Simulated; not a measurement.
Input for the program (plane-wave DFT, PAW):

```yaml
crystal:
  lattice:
    - [6.0130015295, 0.0, 0.0]
    - [0.0, 2.9182311247, 3.1300968028]
    - [0.0, -2.9182311247, 3.1300968028]
  atoms:
    - { symbol: S, position: [0.0, -0.001368251, -0.001368251] }
    - { symbol: S, position: [0.5, 0.498631749, 0.498631749] }
    - { symbol: O, position: [0.139145234, 0.2719802733, 0.9653879777] }
    - { symbol: O, position: [0.860854766, 0.9653879777, 0.2719802733] }
    - { symbol: O, position: [0.360854766, 0.7719802733, 0.4653879777] }
    - { symbol: O, position: [0.639145234, 0.4653879777, 0.7719802733] }
basis:
  ecutwfc: 420
kpoints:
  mp_grid: { grid: [4, 6, 6] }
hamiltonian:
  xc: pbesol
scf:
  occupations: { method: gaussian, width: 0.02 }
output:
  forces: true
  stress: true
  eigenvalues: true
relax:
  adjacent_minimum: "off"
  f_tol: 0.01
  max_steps: 30
  cell: { stress_tol: 0.1, fix: [volume] }
```

Run as
```bash
dft run input.yaml --threads 1 --pin off --max-ram 2560MiB --backend cpu --events-out ev --progress --plain --runs-dir out
```

Computed with DFT PBEsol, scalar-relativistic, plane waves, PAW.

Abridged output:

```
Pseudopotentials: kind: paw
Pseudopotential: S, paw, valence charge 6, recommended cutoff 420 eV (normal)
Pseudopotential: O, paw, valence charge 6, recommended cutoff 420 eV (normal)
Functional definition: PBEsol
Crystal: 6 atoms, lattice volume = 109.850 Å³
Basis set: ecut = 420 eV, 2139 PW (Γ), exchange–correlation on 90×60×60 points (8 copies of the dense FFT grid, shifted against one another)
Bands: 24, of which v1, the nominal top of the filled ones, is band 18 counted from 1 (17 counted from 0)
Symmetry: 4 space group operations
Space group: Aea2 (ITA 41), of the structure as read, at distance tolerance 4.8e-5 Å
k-points: 39 of 144 (time reversal used)
Initial density: superposition of atomic densities (neutral atoms: chi_scale 0, normalization atom), corrected by the library's trained network
Initial wavefunctions: pseudopotential atomic-orbital guess
Functional: x = pbesol(κ = 0.804, μ = 0.12345679), c = pbesol(β = 0.046)
SCF iter   1: F=—  HF=-4009.263962 eV  |F-HF|=—  |Δ(HF+E_count)|=         —  Δρ=1.20e-2  dr2=1.17e-1  ethr=1.77e-3  ⟨swp⟩=7.0  Hψ=5411  notcnv=0
SCF iter   2: F=—  HF=-4009.238197 eV  |F-HF|=—  |Δ(HF+E_count)|=   2.58e-2  Δρ=4.22e-3  dr2=1.25e-2  ethr=3.25e-4  ⟨swp⟩=2.1  Hψ=1858  notcnv=0  defer=70
SCF iter   3: F=—  HF=-4009.237286 eV  |F-HF|=—  |Δ(HF+E_count)|=   9.11e-4  Δρ=1.83e-3  dr2=1.85e-3  ethr=3.47e-5  ⟨swp⟩=2.1  Hψ=1512  notcnv=0  defer=70
SCF iter   4: F=—  HF=-4009.238461 eV  |F-HF|=—  |Δ(HF+E_count)|=   1.18e-3  Δρ=2.86e-4  dr2=6.20e-5  ethr=5.14e-6  ⟨swp⟩=2.0  Hψ=1571  notcnv=0  defer=70
SCF iter   5: F=—  HF=-4009.238493 eV  |F-HF|=—  |Δ(HF+E_count)|=   3.23e-5  Δρ=7.51e-5  dr2=7.07e-6  ethr=1.72e-7  ⟨swp⟩=2.0  Hψ=1411  notcnv=0  defer=70
SCF iter   6: F=—  HF=-4009.238505 eV  |F-HF|=—  |Δ(HF+E_count)|=   1.16e-5  Δρ=3.79e-5  dr2=1.17e-6  ethr=1.96e-8  ⟨swp⟩=2.0  Hψ=1391  notcnv=0  defer=70
SCF iter   7: F=-4009.238505 eV  HF=-4009.238505 eV  |F-HF|=7.31e-8  |Δ(HF+E_count)|=   7.39e-7  Δρ=4.03e-6  dr2=2.42e-8  ethr=2.78e-10  ⟨swp⟩=8.8  Hψ=4885  notcnv=0
SCF 1 converged in 7 iterations: F = -4009.238505 eV  dr2 = 2.42e-8
relax step   1: F+E_penalty+E_count = -4009.23850537 eV  Δ(F+E_penalty+E_count) = +0.000e0 eV  max|allowed force component| = 9.121e-1 eV/Å  Δτ_max = 0.0000 Å  P = +2.737 GPa  Ω = 109.850 Å³  fix = [volume]  reactions: volume +2.737 GPa (7 SCF iters, dr2 threshold 1.00e-7 eV, accepted)
Basis set: ecut = 420 eV, 2131 PW (Γ), exchange–correlation on 90×60×60 points (8 copies of the dense FFT grid, shifted against one another)
Initial density: handed on by an earlier stage of this run
Initial wavefunctions: those handed on with the density
SCF iter   1: F=—  HF=-4009.257366 eV  |F-HF|=—  |Δ(HF+E_count)|=         —  Δρ=1.78e-3  dr2=2.18e-3  ethr=5.10e-6  ⟨swp⟩=3.0  Hψ=5064  notcnv=0
SCF iter   2: F=—  HF=-4009.256674 eV  |F-HF|=—  |Δ(HF+E_count)|=   6.92e-4  Δρ=6.35e-4  dr2=3.29e-4  ethr=5.10e-6  ⟨swp⟩=2.0  Hψ=1638  notcnv=0
SCF iter   3: F=—  HF=-4009.256540 eV  |F-HF|=—  |Δ(HF+E_count)|=   1.34e-4  Δρ=2.75e-4  dr2=5.47e-5  ethr=9.13e-7  ⟨swp⟩=2.0  Hψ=1509  notcnv=0
SCF iter   4: F=—  HF=-4009.256530 eV  |F-HF|=—  |Δ(HF+E_count)|=   1.08e-5  Δρ=6.01e-5  dr2=2.75e-6  ethr=1.52e-7  ⟨swp⟩=2.5  Hψ=1595  notcnv=0
SCF iter   5: F=-4009.256531 eV  HF=-4009.256531 eV  |F-HF|=1.80e-7  |Δ(HF+E_count)|=   1.22e-6  Δρ=9.40e-6  dr2=1.46e-7  ethr=1.67e-9  ⟨swp⟩=6.6  Hψ=4110  notcnv=0
SCF 2 converged in 5 iterations: F = -4009.256531 eV  dr2 = 1.46e-7
relax step   2: F+E_penalty+E_count = -4009.25653104 eV  Δ(F+E_penalty+E_count) = -1.803e-2 eV  max|allowed force component| = 5.289e-1 eV/Å  Δτ_max = 0.0058 Å  P = +1.614 GPa  Ω = 109.850 Å³  fix = [volume]  reactions: volume +1.614 GPa (5 SCF iters, dr2 threshold 6.00e-7 eV, accepted)
Basis set: ecut = 420 eV, 2123 PW (Γ), exchange–correlation on 90×60×60 points (8 copies of the dense FFT grid, shifted against one another)
SCF iter   1: F=—  HF=-4009.266335 eV  |F-HF|=—  |Δ(HF+E_count)|=         —  Δρ=2.19e-3  dr2=3.34e-3  ethr=7.88e-6  ⟨swp⟩=3.0  Hψ=5179  notcnv=0
SCF iter   2: F=—  HF=-4009.265278 eV  |F-HF|=—  |Δ(HF+E_count)|=   1.06e-3  Δρ=7.78e-4  dr2=5.17e-4  ethr=7.88e-6  ⟨swp⟩=2.0  Hψ=1645  notcnv=0
SCF iter   3: F=—  HF=-4009.265098 eV  |F-HF|=—  |Δ(HF+E_count)|=   1.80e-4  Δρ=3.48e-4  dr2=8.98e-5  ethr=1.44e-6  ⟨swp⟩=2.0  Hψ=1500  notcnv=0
SCF iter   4: F=—  HF=-4009.265080 eV  |F-HF|=—  |Δ(HF+E_count)|=   1.79e-5  Δρ=7.56e-5  dr2=4.80e-6  ethr=2.50e-7  ⟨swp⟩=2.4  Hψ=1572  notcnv=0
SCF iter   5: F=-4009.265083 eV  HF=-4009.265083 eV  |F-HF|=3.31e-7  |Δ(HF+E_count)|=   2.24e-6  Δρ=1.22e-5  dr2=2.43e-7  ethr=1.67e-9  ⟨swp⟩=7.0  Hψ=4580  notcnv=0
SCF 3 converged in 5 iterations: F = -4009.265083 eV  dr2 = 2.43e-7
relax step   3: F+E_penalty+E_count = -4009.26508288 eV  Δ(F+E_penalty+E_count) = -8.552e-3 eV  max|allowed force component| = 5.584e-2 eV/Å  Δτ_max = 0.0066 Å  P = +0.239 GPa  Ω = 109.850 Å³  fix = [volume]  reactions: volume +0.239 GPa (5 SCF iters, dr2 threshold 6.00e-7 eV, accepted)
SCF iter   1: F=—  HF=-4009.265253 eV  |F-HF|=—  |Δ(HF+E_count)|=         —  Δρ=4.70e-4  dr2=1.11e-4  ethr=3.08e-7  ⟨swp⟩=3.3  Hψ=5509  notcnv=0
SCF iter   2: F=—  HF=-4009.265185 eV  |F-HF|=—  |Δ(HF+E_count)|=   6.71e-5  Δρ=2.23e-4  dr2=2.41e-5  ethr=3.08e-7  ⟨swp⟩=2.0  Hψ=1482  notcnv=0
SCF iter   3: F=—  HF=-4009.265180 eV  |F-HF|=—  |Δ(HF+E_count)|=   5.66e-6  Δρ=7.89e-5  dr2=5.63e-6  ethr=6.71e-8  ⟨swp⟩=2.0  Hψ=1516  notcnv=0
SCF iter   4: F=—  HF=-4009.265179 eV  |F-HF|=—  |Δ(HF+E_count)|=   1.10e-6  Δρ=1.88e-5  dr2=2.92e-7  ethr=1.57e-8  ⟨swp⟩=2.3  Hψ=1430  notcnv=0
SCF iter   5: F=-4009.265179 eV  HF=-4009.265179 eV  |F-HF|=2.97e-8  |Δ(HF+E_count)|=   1.78e-7  Δρ=3.53e-6  dr2=1.68e-8  ethr=5.41e-10  ⟨swp⟩=5.0  Hψ=3839  notcnv=0
SCF 4 converged in 5 iterations: F = -4009.265179 eV  dr2 = 1.68e-8
relax step   4: F+E_penalty+E_count = -4009.26517889 eV  Δ(F+E_penalty+E_count) = -9.601e-5 eV  max|allowed force component| = 1.137e-2 eV/Å  Δτ_max = 0.0023 Å  P = +0.204 GPa  Ω = 109.850 Å³  fix = [volume]  reactions: volume +0.204 GPa (5 SCF iters, dr2 threshold 1.95e-7 eV, accepted)
SCF iter   1: F=—  HF=-4009.265285 eV  |F-HF|=—  |Δ(HF+E_count)|=         —  Δρ=6.20e-4  dr2=1.53e-4  ethr=3.95e-7  ⟨swp⟩=2.0  Hψ=4643  notcnv=0
SCF iter   2: F=—  HF=-4009.265239 eV  |F-HF|=—  |Δ(HF+E_count)|=   4.67e-5  Δρ=2.71e-4  dr2=2.86e-5  ethr=3.95e-7  ⟨swp⟩=2.0  Hψ=1482  notcnv=0
SCF iter   3: F=—  HF=-4009.265200 eV  |F-HF|=—  |Δ(HF+E_count)|=   3.81e-5  Δρ=5.83e-5  dr2=2.41e-6  ethr=7.95e-8  ⟨swp⟩=2.0  Hψ=1433  notcnv=0
SCF iter   4: F=—  HF=-4009.265199 eV  |F-HF|=—  |Δ(HF+E_count)|=   1.58e-6  Δρ=2.24e-5  dr2=2.91e-7  ethr=6.70e-9  ⟨swp⟩=2.6  Hψ=1544  notcnv=0
SCF iter   5: F=—  HF=-4009.265199 eV  |F-HF|=—  |Δ(HF+E_count)|=   4.45e-8  Δρ=5.67e-6  dr2=2.38e-8  ethr=8.08e-10  ⟨swp⟩=2.0  Hψ=1484  notcnv=0
SCF iter   6: F=-4009.265199 eV  HF=-4009.265199 eV  |F-HF|=9.42e-10  |Δ(HF+E_count)|=   1.66e-8  Δρ=7.35e-7  dr2=5.68e-10  ethr=2.24e-11  ⟨swp⟩=4.3  Hψ=3218  notcnv=0
SCF 5 converged in 6 iterations: F = -4009.265199 eV  dr2 = 5.68e-10
relax step   5: F+E_penalty+E_count = -4009.26519894 eV  Δ(F+E_penalty+E_count) = -2.005e-5 eV  max|allowed force component| = 1.613e-3 eV/Å  Δτ_max = 0.0038 Å  P = +0.165 GPa  Ω = 109.850 Å³  energy of the carried Pulay correction = -1.599e-16 eV  fix = [volume]  reactions: volume +0.165 GPa (6 SCF iters, dr2 threshold 8.08e-9 eV, accepted)
Initial wavefunctions: pseudopotential atomic-orbital guess (no wavefunctions were taken with the density)
SCF iter   1: F=—  HF=-4009.265169 eV  |F-HF|=—  |Δ(HF+E_count)|=         —  Δρ=3.41e-5  dr2=7.73e-8  ethr=9.08e-7  ⟨swp⟩=3.0  Hψ=7733  notcnv=0
SCF iter   2: F=—  HF=-4009.265158 eV  |F-HF|=—  |Δ(HF+E_count)|=   1.08e-5  Δρ=1.73e-5  dr2=2.01e-8  ethr=2.15e-10  ⟨swp⟩=3.2  Hψ=2082  notcnv=0
SCF iter   3: F=—  HF=-4009.265166 eV  |F-HF|=—  |Δ(HF+E_count)|=   7.08e-6  Δρ=1.63e-6  dr2=7.06e-10  ethr=5.58e-11  ⟨swp⟩=2.0  Hψ=1482  notcnv=0
SCF iter   4: F=-4009.265166 eV  HF=-4009.265166 eV  |F-HF|=2.96e-11  |Δ(HF+E_count)|=   3.43e-8  Δρ=4.88e-7  dr2=1.18e-10  ethr=1.00e-12  ⟨swp⟩=4.9  Hψ=3620  notcnv=0
SCF 6 converged in 4 iterations: F = -4009.265166 eV  dr2 = 1.18e-10
SCF converged after 4 iterations
Free energy (F): -4009.265166 eV
Harris-Foulkes:  -4009.265166 eV  (|F-HF|=2.96e-11)
Internal energy: -4009.265166 eV  (E = F + TS)
E sigma→0 (E₀):  -4009.265166 eV
Fermi energy:    1.366491 eV
--- Per-component energies (eV) ---
  E_band       = -263.684384
  E_kinetic    = 911.895946
  E_local      = -2428.461470  (includes V_loc(G=0)·N_el)
  E_nonlocal   = 252.152754
  E_hartree    = 847.420881
  E_xc         = -477.640065
  E_vxc        = -540.370412  (∫ρ·V_xc dr)
  E_paw        = -1778.082636  (= ΣΔE_a)
  E_vpaw       = -153.752719  (= ΣTr[D̂ρ^β])
  E_aug_tail   = 0.009584  (compensation charges beyond the density's cutoff)
  E_ewald      = -1336.825210
  E_core_change = 0.265050  (= ΣΔE_core)
  E_smearing   =  0.000000  (= −TS)
--- Forces (eV/Å), atoms counted from 1 ---
  atom   1  S      0.00000000     0.00000000    -0.00178391
  atom   2  S      0.00000000     0.00000000    -0.00178391
  atom   3  O      0.00023326    -0.00004892     0.00089278
  atom   4  O     -0.00023326     0.00004892     0.00089278
  atom   5  O     -0.00023326    -0.00004892     0.00089278
  atom   6  O      0.00023326     0.00004892     0.00089278
--- Stress (GPa, compression-positive) ---
        0.161032       0.000000       0.000000
        0.000000       0.154688       0.000000
        0.000000       0.000000       0.185208
  P = ⅓ Tr σ = 0.1670 GPa (1.670 kbar)
--- Band table (eV; the first three rows and the last of 39) ---
  k-point 0: bands = ["-21.3218", "-21.1128", "-18.7319", "-18.6698", "-8.4417", "-7.9054", "-5.2592", "-5.0393", "-4.6559", "-4.5034", "-4.3584", "-4.1622", "-2.3736", "-1.5550", "-1.3003", "-1.1164", "-1.0817", "-0.6210", "2.6802", "3.0596", "6.9830", "7.9548", "8.8183", "9.6008"]
  k-point 1: bands = ["-21.3013", "-21.1196", "-18.7305", "-18.6774", "-8.4742", "-8.0278", "-5.2091", "-5.0294", "-4.7310", "-4.6443", "-4.2512", "-4.0930", "-2.2577", "-1.5881", "-1.3097", "-1.2168", "-0.8851", "-0.5790", "2.7743", "3.0748", "7.0546", "7.9793", "8.6147", "9.4125"]
  k-point 2: bands = ["-21.2494", "-21.1437", "-18.7253", "-18.6955", "-8.5161", "-8.2762", "-5.1314", "-5.0366", "-4.7951", "-4.7664", "-4.1463", "-4.0455", "-2.0362", "-1.6923", "-1.3191", "-1.2663", "-0.6338", "-0.4970", "3.0073", "3.1431", "7.2734", "8.0786", "8.1301", "8.8762"]
  k-point 38: bands = ["-21.1601", "-21.1601", "-18.7267", "-18.7267", "-8.6931", "-8.6931", "-5.2104", "-5.2104", "-4.6086", "-4.6086", "-4.2234", "-4.2234", "-1.8659", "-1.8659", "-1.1524", "-1.1524", "-0.0800", "-0.0800", "3.4476", "3.4476", "7.3791", "7.3791", "8.0635", "8.0635"]
--- Relaxed structure (5 steps of the walk, 5 accepted, 1 SCFs on fresh bases) ---
  F+E_penalty+E_count = -4009.26516559 eV   max|allowed force component| = 1.784e-3 eV/Å   (the final SCF, on the basis selected at the relaxed cell)
  cell:  # Å, volume = 109.8497 Å³
    - [6.01929651, 0.0, 0.0]
    - [0.0, 2.92387594, 3.12078671]
    - [0.0, -2.92387594, 3.12078671]
  atoms:
    - { symbol: S, position: [0.0, -0.00259708, -0.00259708] }
    - { symbol: S, position: [0.5, 0.49740291, 0.49740291] }
    - { symbol: O, position: [0.14027114, 0.27384730, 0.96474978] }
    - { symbol: O, position: [0.85972885, 0.96474978, 0.27384730] }
    - { symbol: O, position: [0.35972885, 0.77384730, 0.46474978] }
    - { symbol: O, position: [0.64027114, 0.46474978, 0.77384730] }
```

The relaxation met its thresholds.

The run took 73 s on 1 thread of Arm Neoverse V1, with other jobs on the host, peak memory 0.36 GiB.

The cell holds molecules, and where no dispersion correction was added their binding is poorly described.